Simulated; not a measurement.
Runs of the program on MnGa4. It takes space group Im-3m (No. 229, cubic). Conventional cell: a = 5.544 Å, b = 5.544 Å, c = 5.544 Å, α = 90.00°, β = 90.00°, γ = 90.00°. Ga (site symmetry -3m) is surrounded by 2 Mn at 2.40 Å. Mn (site symmetry m-3m) is surrounded by 8 Ga at 2.40 Å. The cell is a database's computed one.

| cell | target pressure (GPa) | gap on the mesh (eV) | pressure (GPa) | moment (μB) |
| --- | --- | --- | --- | --- |
| relaxed to 5 GPa | 5 | none | 5.0 | 0.52 |
| relaxed to 30 GPa | 30 | none | 30.0 | 0.40 |
| relaxed | 0 | none | 0.0 | 0.54 |
| relaxed to 20 GPa | 20 | none | 20.0 | (b) |
| relaxed to 2 GPa | 2 | none | 2.0 | (a) |

Alike in all rows: task relaxation of cell and atoms; level PBEsol; potentials or basis built-in PAW; spin collinear, ferromagnetic start; k mesh 7 × 7 × 7; cutoff (eV) 420; smearing fermi-dirac 0.05 eV.

Question: Estimate the missing entries.

Answer: (a) 0.53; (b) 0.45.

Caveats: the plane-wave basis is chosen anew once the cell has moved, so the energies of steps on either side of that aren't comparable; the moment fell far below its start of 4 μB, so a state of higher moment may lie lower in energy; the PAW data sets come from PBE, with cores solved anew for the run's functional, which leaves a small shift of forces and pressure; the starting moments weren't kept (some runs).

A k mesh can miss the band edges, and the runs leave out spin-orbit coupling on Ga.

A gap of «none» marks a metal or a gap under the smearing width.

Time and hardware: 5 timed runs behind this (PBEsol cell relaxation; inputs of 5 atoms) needed 63 s to 1.9 min of wall time each (median 87 s), on one thread of Intel Xeon at 2.3 GHz. Launch command: `dft run input.yaml --threads 1 --pin off --max-ram 3584MiB --backend cpu --events-out ev --progress --plain --runs-dir out`. The hosts were shared with other jobs. The program was a development build.
